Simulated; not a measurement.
**How CaZn₂Sb₂ stores the work of compression**

Method: DFT PBEsol, scalar-relativistic, plane waves, PAW. Run with 420 eV cutoff, 12×12×6 k-mesh, Gaussian smearing of 0.10 eV, no spin polarisation.

Reference structure (relaxed):

```xyz
5
Lattice="4.4110 0.0000 0.0000 -2.2055 3.8200 0.0000 0.0000 0.0000 7.3430" Properties=species:S:1:pos:R:3 pbc="T T T"
Ca    0.0000    0.0000    0.0000
Zn    0.0000    2.5467    4.6437
Zn    2.2055    1.2733    2.6993
Sb    0.0000    2.5467    1.8839
Sb    2.2055    1.2733    5.4591
```

Cell and atoms were relaxed at each target pressure within the start's symmetry (P-3m1), at zero temperature; other phases can be more stable under pressure. H = E + PV with P the target; E is the free energy at the smearing used, whose derivative the pressure is, per atom and counted from zero pressure.

```
P (GPa) V (Å³/atom) E − E0 (meV) H − H0 (meV)
      0       24.746           0.0           0.0
      3       23.443          11.6         450.5
      8       21.862          64.4        1156.0
     15       20.307         174.1        2075.3
     30       18.150         468.9        3867.3
     60       15.705        1132.3        7013.6
```

Q: Thermodynamics gives dH/dP = V along a relaxed path. Integrate V over P by the trapezoid rule and compare with the computed enthalpies.

A: With 1 eV/Å³ = 160.22 GPa, each step adds the mean volume times ΔP / 160.22:
| P (GPa) | ∫V dP (meV) | H − H0 (meV) | difference (meV) |
| --- | --- | --- | --- |
| 3 | 451.2 | 450.5 | 0.6 |
| 8 | 1158.1 | 1156.0 | 2.1 |
| 15 | 2079.3 | 2075.3 | 4.0 |
| 30 | 3879.5 | 3867.3 | 12.3 |
| 60 | 7049.1 | 7013.6 | 35.4 |

V(P) curves upward, so the trapezoid rule runs high; integrating a smooth curve through the same points (P as a polynomial of degree 4 in ln V) puts that excess at about 36.0 meV at 60 GPa, against the 35.4 meV found.

Q: At 60 GPa, how much of the enthalpy change is stored energy and how much is the PV term?

A: E rises by 1132 meV/atom and PV is 60 × 15.705 / 160.22 = 5881 meV/atom, so PV makes 84 % of ΔH. So between rival structures at high pressure a small difference in volume can outweigh the difference in energy: 1 % of this volume is worth 58.8 meV/atom at this pressure.

Q: What bulk modulus do the lowest pressures give, and how is the compression shared among the axes?

A: From the pressures that the runs reached, -2.99 GPa (26.547 Å³) and 2.99 GPa (23.443 Å³), B = −ΔP/Δln V = 5.98 / 0.1243 = 48 GPa, a mean over that range. The linear compressibilities −Δln(length)/ΔP are 5.98 along a, 5.98 along b, 8.84 along c (in TPa⁻¹). With fixed angles they add up to 1/B: 20.79 against 20.79. Softest: c, at 42 % of the volume change per axis.

Timing: 7 of the runs behind this (inputs of 5 atoms) took 77 s to 2.8 min of wall time each (median 2.6 min), on 1 to 2 threads of AMD EPYC 7R32 (Zen 2) or Arm Neoverse V1. For example: PBEsol cell relaxation, 77 s on 2 threads. Launch command of the longest: `dft run input.yaml --threads 1 --pin off --max-ram 2560MiB --backend cpu --events-out ev --progress --plain --runs-dir out`. The hosts were shared, and the program was a development build.
